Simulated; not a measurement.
Runs of the program on Bi. It takes space group P2_1/m (No. 11, monoclinic). The conventional cell has a = 4.658 Å, b = 4.526 Å, c = 6.521 Å, α = 90.00°, β = 93.04°, γ = 90.00°. Bi (site symmetry m) has 6 Bi at 3.24 to 3.26 Å as nearest neighbours. Bi (site symmetry m) is surrounded by 6 Bi at 3.24 to 3.26 Å. This isn't the form of Bi at room conditions, which is rhombohedral.

| task | level | cutoff (eV) | basis error allowed | pressure (GPa) |
| --- | --- | --- | --- | --- |
| band structure | PBEsol | 171 | 0.002 eV/atom | -1.3 |
| band structure | r2SCAN | 171 | 0.002 eV/atom | 0.1 |
| band structure | LDA | 171 | 0.002 eV/atom | -2.6 |
| band structure | PBE | 171 | 0.002 eV/atom | (a) |
| single point | PBEsol | 185 | 0.001 eV/atom | -1.3 |

Alike in all rows: potentials or basis all-electron LAPW, scalar-relativistic; no spin polarisation; cell as given; k mesh 6 × 6 × 4; smearing fermi-dirac 0.05 eV.

Estimate the missing entries.

(a) 1.2.

Not every run made on this cell is shown here.

Run times: 5 timed runs behind this (inputs of 4 atoms) took 35 to 69 s of wall time each (median 64 s), on 2 threads of Arm Neoverse V2 or Intel Xeon Platinum 8488C (Sapphire Rapids). The hosts were shared, and the program was a development build.
